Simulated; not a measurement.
Crystal: ZrIr2.

```xyz
6
Lattice="0.0000 3.6795 3.6795 3.6795 0.0000 3.6795 3.6795 3.6795 0.0000" Properties=species:S:1:pos:R:3 pbc="T T T"
Ir    2.7596    0.9199    2.7596
Ir    2.7596    2.7596    0.9199
Ir    0.9199    2.7596    2.7596
Ir    0.9199    0.9199    0.9199
Zr    5.5192    5.5192    5.5192
Zr    3.6795    3.6795    3.6795
```

| Property | Result |
| --- | --- |
| Program | unnamed code |
| Task | single point |
| Functional | PBE |
| Potentials or basis | built-in PAW |
| Cutoff | 420 eV (not typed: the program's choice for these potentials) |
| k mesh | 6 × 6 × 6 |
| Occupations | fermi-dirac, width 0.05 eV |
| Spin | no spin polarisation |

On this cell: pressure 6.8 GPa; largest force zero by symmetry; band gap on the k mesh none (metal or under the smearing width).

The same run follows on a disturbed copy (atoms moved at random, drawn with an rms of 0.05 Å):

```
CELL_PARAMETERS angstrom
0.00000 3.67950 3.67950
3.67950 0.00000 3.67950
3.67950 3.67950 0.00000
ATOMIC_POSITIONS crystal
Ir 0.13385 0.62051 0.13408
Ir 0.13664 0.13480 0.60794
Ir 0.62000 0.13110 0.12909
Ir 0.13293 0.13121 0.11531
Zr 0.75316 0.74360 0.75383
Zr 0.48931 0.51327 0.49825
```

What does the disturbed cell give?

The energy (extrapolated to zero smearing) moves by +31.8 meV/atom; pressure 8.1 GPa; largest force 2.486 eV/Å; band gap on the k mesh none (metal or under the smearing width).

Forces in eV/Å, atoms in the order of the input:
```
Ir   0.698 -1.577  0.839
Ir   1.029  1.026 -2.016
Ir  -1.596  0.818  1.055
Ir  -0.164 -0.502 -0.202
Zr   0.231 -0.224  0.224
Zr  -0.198  0.458  0.100
```

Stress tensor (GPa, compression positive):
```
 7.92 -0.26 -0.76
-0.26  7.96 -0.50
-0.76 -0.50  8.32
```

Of two timed runs behind this (PBE single point; inputs of 6 atoms), the shorter took 2.5 s of wall time and the longer 24 s, on 2 threads of Arm Neoverse V1. Launch command: `dft run input.yaml --threads 2 --pin off --max-ram 5120MiB --backend cpu --events-out ev --progress --plain --runs-dir out`. The hosts were shared, and the program was a development build.
